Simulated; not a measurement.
Notes on SiO2

```
Si O
1.0
     4.74533    0.00000    0.00000
    -1.26086    4.40907    0.00000
    -0.35568   -0.20148    6.05687
Si O
4 8
Cartesian
  3.2329 3.8925 0.5950
  -0.8274 2.8738 3.3001
  0.6990 2.1279 0.9937
  2.1908 0.5348 4.9316
  2.8867 3.2199 2.0461
  0.5759 2.3052 2.6218
  0.8953 -0.1021 4.0589
  4.3600 1.0271 0.8319
  1.8797 3.6467 5.3579
  2.0319 1.4545 0.2824
  0.0111 3.4213 0.2810
  3.1585 1.6688 4.1728
```

Level: r2SCAN, no spin polarisation; 500 eV; 4×4×3 (shifted by 0.5, 0.5, 0 steps) mesh; fermi-dirac occupations (width 0.1 eV); the program, fixed geometry.

Formation energy: -2.69 eV an atom against the elements' usual phases (free molecules for gases, crystals otherwise, with no correction for O₂ or N₂), so it is bound against them; other compounds may still compete. Relaxing would lower it.
Band edges: Within 0.7 eV of the edges, the states project mainly on O p (97 %) below the gap and on Si s (46 %), O s (24 %) and Si p (18 %) above it.
Forces: The largest is on O10: 1.77 eV/Å, components (-1.22, 1.16, -0.54). It makes 46° with the line to a nearest neighbour, Si3 at 1.65 Å.
Electronic structure: The gap on the k mesh is 5.47 eV; the mesh may miss the band edges, so the true gap of this level can be smaller.
Stress: The pressure is 1.4 GPa (compression positive), so with the atoms held at these fractions the cell would first expand; the forces are large, so a full relaxation may end otherwise. The principal stresses -4.3, 1.0, 7.3 GPa differ, so its shape would change too.

Origin: a database entry at a rescaled volume. Caveats: an odd or shifted mesh can miss the band edges, so this level's true gap may be smaller; atoms or cell far from equilibrium.

Time and hardware: the run behind this (12 atoms in its input) needed 49 s on one thread (processor not recorded). The program was a development build.
